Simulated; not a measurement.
**MgCl2**

The computed numbers are results of PBEsol, scalar-relativistic (no spin polarisation) in a plane-wave PAW code at 420 eV, Γ-centred 10×10×6 mesh, 0.05 eV Gaussian smearing; PAW files: the program's generated set soft_2.

```
CELL_PARAMETERS angstrom
3.61991 0.00000 0.00000
-1.80995 3.13493 0.00000
0.00000 0.00000 6.32350
ATOMIC_POSITIONS crystal
Mg 0.00000 0.00000 0.00000
Cl 0.33333 0.66667 0.21674
Cl 0.66667 0.33333 0.78326
```

The chain of runs began from a cell as deposited in COD, expanded in volume. The relaxation kept the space group but changed the cell's proportions, one axis by 5 % at equal volume, so the results may not describe the measured structure. The database's entry of this formula in the relaxed cell's space group, P-3m1, has axes of 3.641 × 3.641 × 5.927 Å and 22.68 Å³/atom (1982), the relaxed one 3.620 × 3.620 × 6.323 Å and 23.92.

Path: Γ–M–K–Γ–A–L–H–A | L–M | H–K, with Γ = (0.000, 0.000, 0.000), M = (0.500, 0.000, 0.000), K = (0.333, 0.333, 0.000), A = (0.000, 0.000, 0.500), L = (0.500, 0.000, 0.500), H = (0.333, 0.333, 0.500) in reciprocal vectors of the calculation's cell.

Problem. Is it a metal or an insulator, and if it has a gap, where are the band edges on this path?

Solution. An insulator with a gap of 5.63 eV on the path, the valence band topping between K and Γ and the conduction band bottoming at Γ; the smallest direct gap is 5.66 eV.

Bands as a text map, energy in eV from the Fermi level (dashes), each leg drawn with the same width:
```
  5.57 |      *****      **               ******    ***   ***   ***        
  5.14 |  *******       ** *           **** **  ****** *       *********   
  4.71 | *        ******  * *         ***  *  **      * * *****         ***
  4.29 |*  **** **           **********  *   *         * *                 
  3.86 |       *           *       ***    ***           ***********        
  3.43 |  *                      **                                        
  3.00 |**                  *****                                          
  2.57 |                                                                   
  2.14 |                                                                   
  1.71 |                                                                   
  1.29 |                                                                   
  0.86 |                                                                   
  0.43 |                                                                   
  0.00 |-------------------------------------------------------------------
 -0.43 |                                                                   
 -0.86 |                                                                   
 -1.29 |                                                                   
 -1.71 |                                                                   
 -2.14 |                                                                   
 -2.57 |                                                                   
 -3.00 |******          *****************      **  *******                 
 -3.43 |****  ********** **************************************************
 -3.86 |  *********    *** *         **********     * *** *********        
 -4.29 |   ****  *******  *                  ***** * * *            *******
 -4.71 |           **  ****            *       *  * * *            *       
 -5.14 |    **    ********         *******      **********         ********
 -5.57 |**********  ***************     **************    *****************
 -6.00 |      ******                      ******          *********        
        Γ      M      K      Γ      A      L      H      AL       MH      K
```

Formal charges Mg²⁺, Cl⁻ balance and leave closed shells on every ion, so a band insulator is expected, and the gap is 5.63 eV.

Within 0.6 eV of the edges the projected states are 100 % Cl 3p at the top of the valence band and 68 % Mg 3s at the bottom of the conduction band. Crossing the gap moves an electron from the anion's filled p shell to the metal's empty orbitals, as in ionic insulators.

It took of the order of 40 core-seconds on a shared host.

Kohn–Sham gaps of semilocal functionals lie under measured ones, often by a third or more. The structure is built of weakly bound layers, and this functional has no dispersion term, so their spacing and all that hangs on it (volume, the soft elastic constants, low modes, dielectric constants) are poorly given.
